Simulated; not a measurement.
## LiO under changes of volume

One of the cells (7.608 Å³/atom); the others are scaled copies at fixed shape and fractional positions:

```xyz
2
Lattice="2.6716 0.0000 0.0000 0.0000 2.6716 0.0000 0.0000 0.0000 2.1319" Properties=species:S:1:pos:R:3 pbc="T T T"
O     1.3358    1.3358    1.0659
Li    0.0000    0.0000    0.0000
```

The cell comes from a database or a generator and needn't be the stable form of this composition.

```yaml
Program: an electronic-structure code
Functional: PBE0
Potentials_or_basis: built-in PAW
Cutoff: "420 eV (not typed: the program's choice for these potentials)"
k_mesh: 6 × 6 × 8
Occupations: fermi-dirac, width 0.05 eV
Spin: no spin polarisation
```

| volume (Å³/atom) | energy over the lowest point (meV/atom) | pressure (GPa) |
| --- | --- | --- |
| 7.152 | 0.00 | -1.7 |
| 7.304 | 2.59 | -3.9 |
| 7.456 | 7.22 | -5.8 |
| 7.608 | ? | ? |
| 7.760 | 21.60 | -9.1 |
| 7.912 | 30.90 | -10.5 |
| 8.065 | 41.47 | -11.8 |

Task: What does the run at 7.608 Å³/atom give?

Result: Energy over the lowest point 13.61 meV/atom; pressure -7.6 GPa.

Worked out: A Birch-Murnaghan fit of order 3 (a polynomial in V^(-2/3)) to the other rows has its minimum at 7.06 Å³/atom, just outside them, with B0 = V·E''(V) = 124 GPa and B' = 5.3 at fixed shape and positions, which overstates the stiffness. It gives 13.63 meV/atom at 7.608 Å³/atom, against the run's 13.61, and -dE/dV = -7.6 GPa, against -7.6.

Energies are extrapolated to zero smearing.

Caveats: all runs use coarse meshes; an odd number of electrons without spin polarisation forces a metal; a magnetic or distorted state may lie lower; the PAW data sets come from PBE, with cores solved anew for the run's functional, which leaves a small shift of forces and pressure; the thresholds are loose for stress.

Cost: 7 timed runs behind this (PBE0 single point; inputs of 2 atoms) took 8.5 to 13 s of wall time each (median 9.5 s), on one NVIDIA H100 GPU, with 2 threads of AMD EPYC 7R13 (Zen 3). The hosts were shared, and the program was a development build.
